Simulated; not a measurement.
A relaxation computed with an electronic-structure code, from input to last step.

```yaml
crystal:
  lattice:
    - [6.0928485169, 3.5177077314, 2.2037833502]
    - [-6.0928485169, 3.5177077314, 2.2037833502]
    - [0.0, -7.0354154627, 2.2037833503]
  atoms:
    - { symbol: Si, position: [0.2008213879, 0.7252394459, 0.9243673773] }
    - { symbol: Si, position: [0.7252394459, 0.9243673773, 0.2008213879] }
    - { symbol: Si, position: [0.7991786121, 0.2747605541, 0.0756326227] }
    - { symbol: Si, position: [0.2747605541, 0.0756326227, 0.7991786121] }
    - { symbol: Si, position: [0.9243673773, 0.2008213879, 0.7252394459] }
    - { symbol: Si, position: [0.0756326227, 0.7991786121, 0.2747605541] }
    - { symbol: O, position: [0.5514675234, 0.2396991062, 1.0090626364] }
    - { symbol: O, position: [0.8579753814, 0.1647949624, 0.2205220747] }
    - { symbol: O, position: [-0.0090626364, 0.4485324766, 0.7603008938] }
    - { symbol: O, position: [0.4485324766, 0.7603008938, -0.0090626364] }
    - { symbol: O, position: [0.7794779253, 0.1420246186, 0.8352050376] }
    - { symbol: O, position: [0.8352050376, 0.7794779253, 0.1420246186] }
    - { symbol: O, position: [0.1647949624, 0.2205220747, 0.8579753814] }
    - { symbol: O, position: [0.1420246186, 0.8352050376, 0.7794779253] }
    - { symbol: O, position: [0.2205220747, 0.8579753814, 0.1647949624] }
    - { symbol: O, position: [0.7603008938, -0.0090626364, 0.4485324766] }
    - { symbol: O, position: [0.2396991062, 1.0090626364, 0.5514675234] }
    - { symbol: O, position: [1.0090626364, 0.5514675234, 0.2396991062] }
basis:
  ecutwfc: 500
kpoints:
  mp_grid: { grid: [6, 6, 6] }
hamiltonian:
  xc: r2scan
scf:
  occupations: { method: gaussian, width: 0.02 }
output:
  forces: true
  stress: true
  eigenvalues: true
relax:
  adjacent_minimum: "off"
  f_tol: 0.01
  max_steps: 30
  cell: { stress_tol: 0.1, fix: [volume] }
```

```bash
dft run input.yaml --threads 4 --pin off --max-ram 10240MiB --backend cpu --events-out ev --progress --plain --runs-dir out
```

The calculation used an electronic-structure code, DFT r2SCAN, scalar-relativistic, plane waves, PAW.

The volume is held at 0.88 times that of the relaxed cell.

Of 7 frames 6 are shown, positions in Å and forces in eV/Å; the SCF threshold varies from step to step. Steps run on the plane waves of an earlier cell, with a Pulay correction in the pressure. The basis is chosen afresh for the last frame, the zero of the energies, and at times for earlier ones too; energy and pressure can step there, also at an unchanged geometry. Where two frames share a geometry here, they differ by under 2 meV/atom and 0.3 GPa.

```xyz
18
Lattice="6.0928 3.5177 2.2038 -6.0928 3.5177 2.2038 0.0000 -7.0354 2.2038" Properties=species:S:1:pos:R:3:forces:R:3 pbc="T T T" step=1 free_energy_over_end_meV_per_atom=8.65 pressure_GPa=6.27
Si   -3.1952   -3.2457    4.0779   -0.0167    0.0267   -0.0279
Si   -1.2133    4.3900    4.0779    0.0314    0.0011   -0.0279
Si    3.1952    3.2457    2.5334    0.0167   -0.0267    0.0279
Si    1.2133   -4.3900    2.5334   -0.0314   -0.0011    0.0279
Si    4.4085   -1.1443    4.0779   -0.0148   -0.0278   -0.0279
Si   -4.4085    1.1443    2.5334    0.0148    0.0278    0.0279
O     1.8996   -4.3161    3.9673   -0.2212   -0.1863    0.2905
O     4.2234    2.0463    2.7399    0.1759   -0.0439    0.4241
O    -2.7881   -3.8031    2.6440   -0.2720    0.0984   -0.2905
O    -1.8996    4.3161    2.6440    0.2212    0.1863   -0.2905
O     3.8839   -2.6344    3.8714    0.0499   -0.1743   -0.4241
O     0.3395    4.6808    3.8714    0.1260    0.1303   -0.4241
O    -0.3395   -4.6808    2.7399   -0.1260   -0.1303    0.4241
O    -4.2234   -2.0463    3.8714   -0.1759    0.0439   -0.4241
O    -3.8839    2.6344    2.7399   -0.0499    0.1743    0.4241
O     4.6876   -0.5130    2.6440    0.0508   -0.2847   -0.2905
O    -4.6876    0.5130    3.9673   -0.0508    0.2847    0.2905
O     2.7881    3.8031    3.9673    0.2720   -0.0984    0.2905
18
Lattice="6.1040 3.5241 2.1958 -6.1040 3.5241 2.1958 0.0000 -7.0483 2.1958" Properties=species:S:1:pos:R:3:forces:R:3 pbc="T T T" step=2 free_energy_over_end_meV_per_atom=4.22 pressure_GPa=4.61
Si   -3.2058   -3.2407    4.0499   -0.0068    0.0089   -0.0098
Si   -1.2036    4.3966    4.0499    0.0111    0.0014   -0.0098
Si    3.2058    3.2407    2.5374    0.0068   -0.0089    0.0098
Si    1.2036   -4.3966    2.5374   -0.0111   -0.0014    0.0098
Si    4.4094   -1.1559    4.0499   -0.0043   -0.0103   -0.0098
Si   -4.4094    1.1559    2.5374    0.0043    0.0103    0.0098
O     1.8975   -4.3353    3.9742   -0.1782   -0.1708    0.2024
O     4.2421    2.0400    2.7374    0.0870    0.0029    0.3124
O    -2.8057   -3.8109    2.6131   -0.2370    0.0689   -0.2024
O    -1.8975    4.3353    2.6131    0.1782    0.1708   -0.2024
O     3.8878   -2.6538    3.8499    0.0461   -0.0739   -0.3124
O     0.3544    4.6938    3.8499    0.0410    0.0769   -0.3124
O    -0.3544   -4.6938    2.7374   -0.0410   -0.0769    0.3124
O    -4.2421   -2.0400    3.8499   -0.0870   -0.0029   -0.3124
O    -3.8878    2.6538    2.7374   -0.0461    0.0739    0.3124
O     4.7032   -0.5244    2.6131    0.0588   -0.2397   -0.2024
O    -4.7032    0.5244    3.9742   -0.0588    0.2397    0.2024
O     2.8057    3.8109    3.9742    0.2370   -0.0689    0.2024
18
Lattice="6.1272 3.5375 2.1791 -6.1272 3.5375 2.1791 0.0000 -7.0751 2.1791" Properties=species:S:1:pos:R:3:forces:R:3 pbc="T T T" step=3 free_energy_over_end_meV_per_atom=1.02 pressure_GPa=0.98
Si   -3.2300   -3.2321    3.9900    0.2098   -0.2660    0.2732
Si   -1.1841    4.4133    3.9900   -0.3353   -0.0487    0.2732
Si    3.2300    3.2321    2.5474   -0.2098    0.2660   -0.2732
Si    1.1841   -4.4133    2.5474    0.3353    0.0487   -0.2732
Si    4.4141   -1.1812    3.9900    0.1255    0.3147    0.2732
Si   -4.4141    1.1812    2.5474   -0.1255   -0.3147   -0.2732
O     1.8908   -4.3806    3.9894    0.1428   -0.0088    0.1142
O     4.2770    2.0357    2.7357    0.2034   -0.3247   -0.0471
O    -2.8483   -3.8278    2.5480    0.0638   -0.1281   -0.1142
O    -1.8908    4.3806    2.5480   -0.1428    0.0088   -0.1142
O     3.9015   -2.6861    3.8017   -0.1795   -0.3385    0.0471
O     0.3755    4.7219    3.8017    0.3829    0.0138    0.0471
O    -0.3755   -4.7219    2.7357   -0.3829   -0.0138   -0.0471
O    -4.2770   -2.0357    3.8017   -0.2034    0.3247    0.0471
O    -3.9015    2.6861    2.7357    0.1795    0.3385   -0.0471
O     4.7391   -0.5528    2.5480    0.0790    0.1193   -0.1142
O    -4.7391    0.5528    3.9894   -0.0790   -0.1193    0.1142
O     2.8483    3.8278    3.9894   -0.0638    0.1281    0.1142
18
Lattice="6.1290 3.5386 2.1779 -6.1290 3.5386 2.1779 0.0000 -7.0772 2.1779" Properties=species:S:1:pos:R:3:forces:R:3 pbc="T T T" step=4 free_energy_over_end_meV_per_atom=0.03 pressure_GPa=0.92
Si   -3.2358   -3.2444    4.0053    0.0087    0.0112   -0.0090
Si   -1.1919    4.4245    4.0053    0.0054   -0.0131   -0.0090
Si    3.2358    3.2444    2.5282   -0.0087   -0.0112    0.0090
Si    1.1919   -4.4245    2.5282   -0.0054    0.0131    0.0090
Si    4.4276   -1.1801    4.0053   -0.0140    0.0019   -0.0090
Si   -4.4276    1.1801    2.5282    0.0140   -0.0019    0.0090
O     1.9144   -4.3949    3.9664    0.0060    0.0054   -0.0017
O     4.2865    2.0433    2.7536   -0.0250   -0.0050   -0.0043
O    -2.8489   -3.8553    2.5672    0.0076   -0.0025    0.0017
O    -1.9144    4.3949    2.5672   -0.0060   -0.0054    0.0017
O     3.9128   -2.6905    3.7800   -0.0168    0.0191    0.0043
O     0.3737    4.7338    3.7800   -0.0082   -0.0241    0.0043
O    -0.3737   -4.7338    2.7536    0.0082    0.0241   -0.0043
O    -4.2865   -2.0433    3.7800    0.0250    0.0050    0.0043
O    -3.9128    2.6905    2.7536    0.0168   -0.0191   -0.0043
O     4.7633   -0.5396    2.5672   -0.0016    0.0079    0.0017
O    -4.7633    0.5396    3.9664    0.0016   -0.0079   -0.0017
O     2.8489    3.8553    3.9664   -0.0076    0.0025   -0.0017
18
Lattice="6.1286 3.5383 2.1782 -6.1286 3.5383 2.1782 0.0000 -7.0766 2.1782" Properties=species:S:1:pos:R:3:forces:R:3 pbc="T T T" step=5 free_energy_over_end_meV_per_atom=-0.01 pressure_GPa=0.95
Si   -3.2314   -3.2417    4.0027   -0.0124    0.0059   -0.0032
Si   -1.1917    4.4193    4.0027    0.0113    0.0078   -0.0032
Si    3.2314    3.2417    2.5318    0.0124   -0.0059    0.0032
Si    1.1917   -4.4193    2.5318   -0.0113   -0.0078    0.0032
Si    4.4231   -1.1776    4.0027    0.0011   -0.0137   -0.0032
Si   -4.4231    1.1776    2.5318   -0.0011    0.0137    0.0032
O     1.9063   -4.3920    3.9737    0.0043    0.0023   -0.0015
O     4.2807    2.0379    2.7477   -0.0070   -0.0018   -0.0019
O    -2.8504   -3.8469    2.5609    0.0041   -0.0026    0.0015
O    -1.9063    4.3920    2.5609   -0.0043   -0.0023    0.0015
O     3.9052   -2.6883    3.7869   -0.0051    0.0052    0.0019
O     0.3755    4.7262    3.7869   -0.0019   -0.0070    0.0019
O    -0.3755   -4.7262    2.7477    0.0019    0.0070   -0.0019
O    -4.2807   -2.0379    3.7869    0.0070    0.0018    0.0019
O    -3.9052    2.6883    2.7477    0.0051   -0.0052   -0.0019
O     4.7567   -0.5451    2.5609    0.0002    0.0049    0.0015
O    -4.7567    0.5451    3.9737   -0.0002   -0.0049   -0.0015
O     2.8504    3.8469    3.9737   -0.0041    0.0026   -0.0015
18
Lattice="6.1296 3.5389 2.1775 -6.1296 3.5389 2.1775 0.0000 -7.0778 2.1775" Properties=species:S:1:pos:R:3:forces:R:3 pbc="T T T" step=7 free_energy_over_end_meV_per_atom=0.00 pressure_GPa=0.95
Si   -3.2328   -3.2422    4.0014    0.0077   -0.0001   -0.0029
Si   -1.1914    4.4208    4.0014   -0.0039   -0.0066   -0.0029
Si    3.2328    3.2422    2.5310   -0.0077    0.0001    0.0029
Si    1.1914   -4.4208    2.5310    0.0039    0.0066    0.0029
Si    4.4243   -1.1786    4.0014   -0.0038    0.0067   -0.0029
Si   -4.4243    1.1786    2.5310    0.0038   -0.0067    0.0029
O     1.9078   -4.3929    3.9719    0.0001   -0.0008   -0.0017
O     4.2814    2.0382    2.7474    0.0025    0.0018    0.0009
O    -2.8504   -3.8487    2.5605   -0.0006   -0.0004    0.0017
O    -1.9078    4.3929    2.5605   -0.0001    0.0008    0.0017
O     3.9059   -2.6887    3.7850    0.0028   -0.0012   -0.0009
O     0.3756    4.7270    3.7850   -0.0004    0.0030   -0.0009
O    -0.3756   -4.7270    2.7474    0.0004   -0.0030    0.0009
O    -4.2814   -2.0382    3.7850   -0.0025   -0.0018   -0.0009
O    -3.9059    2.6887    2.7474   -0.0028    0.0012    0.0009
O     4.7583   -0.5442    2.5605    0.0007   -0.0003    0.0017
O    -4.7583    0.5442    3.9719   -0.0007    0.0003   -0.0017
O     2.8504    3.8487    3.9719    0.0006    0.0004   -0.0017
```

It took 83 s on 4 threads of Intel(R) Xeon(R) 6975P-C (Granite Rapids), with other jobs on the host, peak memory 2.1 GiB.